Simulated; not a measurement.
This script for a convergence test of the plane-wave cutoff of NaAu2, space group Fd-3m with the program, Python API holds a mistake.

The script, `ecut_naau2.py`:
```python
# -*- coding: utf-8 -*-
'''Convergence of NaAu2 with the plane-wave cutoff.'''

import csv

import dft as az


def main():
    xtal = (
        az.Lattice.from_parameters(3.305017, 3.305017, 3.305017, alpha=60.0, beta=60.0, gamma=60.0)
        .atom('Na', [0.0, 0.0, 0.0])
        .atom('Na', [0.25, 0.25, 0.25])
        .atom('Au', [0.625, 0.625, 0.625])
        .atom('Au', [0.125, 0.625, 0.625])
        .atom('Au', [0.625, 0.625, 0.125])
        .atom('Au', [0.625, 0.125, 0.625])
    )

    model = (
        xtal.calculation()
        .functional('lda')
        .kpoints(9)
        .occupations('methfessel_paxton', width=150 * az.meV)
        .scf(max_iterations=85)
    )

    rows = []
    for value in [300, 350, 400, 450, 500, 550]:
        rep = model.basis(value).run().report
        rows.append((value, rep['free_energy_ev'] / len(rep['lattice']['sites']), rep['n_iterations'], rep['n_pw']))

    with open('ecut.csv', 'w', newline='') as handle:
        writer = csv.writer(handle)
        writer.writerow(['cutoff (eV)', 'F/atom (eV)', 'iterations', 'plane waves'])
        writer.writerows([round(v, 5) if isinstance(v, float) else v for v in row] for row in rows)

    # the last row is the reference
    for row in rows[:-1]:
        shift = 1000 * (row[1] - rows[-1][1])
        print(f'{row[0]}: {shift:+.2f} meV/atom' + ('  (within 2 meV)' if abs(shift) < 2 else ''))


if __name__ == '__main__':
    main()
```

`python ecut_naau2.py` gives:
```text
DeckWarning: basis.ecutwfc = 300 eV is below the records' recommended 420 eV, and the density's cutoff is lower with it unless basis.ecutrho_ratio is high enough to keep the records' density cutoff: compare with a run at a higher cutoff
DeckWarning: basis.ecutwfc = 350 eV is below the records' recommended 420 eV, and the density's cutoff is lower with it unless basis.ecutrho_ratio is high enough to keep the records' density cutoff: compare with a run at a higher cutoff
DeckWarning: basis.ecutwfc = 400 eV is below the records' recommended 420 eV, and the density's cutoff is lower with it unless basis.ecutrho_ratio is high enough to keep the records' density cutoff: compare with a run at a higher cutoff
300: +262.77 meV/atom
350: +79.59 meV/atom
400: +31.41 meV/atom
450: +12.39 meV/atom
500: +3.87 meV/atom
```
(Warnings from the package without file and line.)

No error stopped it. What is wrong with the input all the same?

The fault: the cell is far too small. The correction:

Script `ecut_naau2.py`:
```python
# -*- coding: utf-8 -*-
'''Convergence of NaAu2 with the plane-wave cutoff.'''

import csv

import dft as az


def main():
    xtal = (
        az.Lattice.from_parameters(5.508362, 5.508362, 5.508362, alpha=60.0, beta=60.0, gamma=60.0)
        .atom('Na', [0.0, 0.0, 0.0])
        .atom('Na', [0.25, 0.25, 0.25])
        .atom('Au', [0.625, 0.625, 0.625])
        .atom('Au', [0.125, 0.625, 0.625])
        .atom('Au', [0.625, 0.625, 0.125])
        .atom('Au', [0.625, 0.125, 0.625])
    )

    model = (
        xtal.calculation()
        .functional('lda')
        .kpoints(6)
        .occupations('methfessel_paxton', width=150 * az.meV)
        .scf(max_iterations=85)
    )

    rows = []
    for value in [300, 350, 400, 450, 500, 550]:
        rep = model.basis(value).run().report
        rows.append((value, rep['free_energy_ev'] / len(rep['lattice']['sites']), rep['n_iterations'], rep['n_pw']))

    with open('ecut.csv', 'w', newline='') as handle:
        writer = csv.writer(handle)
        writer.writerow(['cutoff (eV)', 'F/atom (eV)', 'iterations', 'plane waves'])
        writer.writerows([round(v, 5) if isinstance(v, float) else v for v in row] for row in rows)

    # the last row is the reference
    for row in rows[:-1]:
        shift = 1000 * (row[1] - rows[-1][1])
        print(f'{row[0]}: {shift:+.2f} meV/atom' + ('  (within 2 meV)' if abs(shift) < 2 else ''))


if __name__ == '__main__':
    main()
```

The mended script runs so:

```console
$ python ecut_naau2.py
DeckWarning: basis.ecutwfc = 300 eV is below the records' recommended 420 eV, and the density's cutoff is lower with it unless basis.ecutrho_ratio is high enough to keep the records' density cutoff: compare with a run at a higher cutoff
DeckWarning: basis.ecutwfc = 350 eV is below the records' recommended 420 eV, and the density's cutoff is lower with it unless basis.ecutrho_ratio is high enough to keep the records' density cutoff: compare with a run at a higher cutoff
DeckWarning: basis.ecutwfc = 400 eV is below the records' recommended 420 eV, and the density's cutoff is lower with it unless basis.ecutrho_ratio is high enough to keep the records' density cutoff: compare with a run at a higher cutoff
300: +94.49 meV/atom
350: +5.19 meV/atom
400: +0.97 meV/atom  (within 2 meV)
450: +0.46 meV/atom  (within 2 meV)
500: +0.11 meV/atom  (within 2 meV)
```
(Warnings from the package without file and line.)

File `ecut.csv` afterwards:
```csv
cutoff (eV),F/atom (eV),iterations,plane waves
300,-9065.7554,7,1411
350,-9065.8447,7,1807
400,-9065.84893,7,2109
450,-9065.84944,7,2637
500,-9065.84979,7,2975
550,-9065.8499,7,3479
```

What to keep in mind:
- The mesh is modest for a metal, so energies can be off by several to tens of meV an atom and pressures by half a GPa or more; differences at equal mesh fare better.
- Spin-orbit coupling, which matters for elements this heavy, is left out.
- The starting cell is as deposited in a crystallographic database; the results hold for this polymorph, which needn't be the stable one.
- Shifts are counted from the last row, which is itself no proven limit.
- Wall time of the script: 19 s on 1 thread of Arm Neoverse V2, on a shared host, peak memory 0.49 GiB.
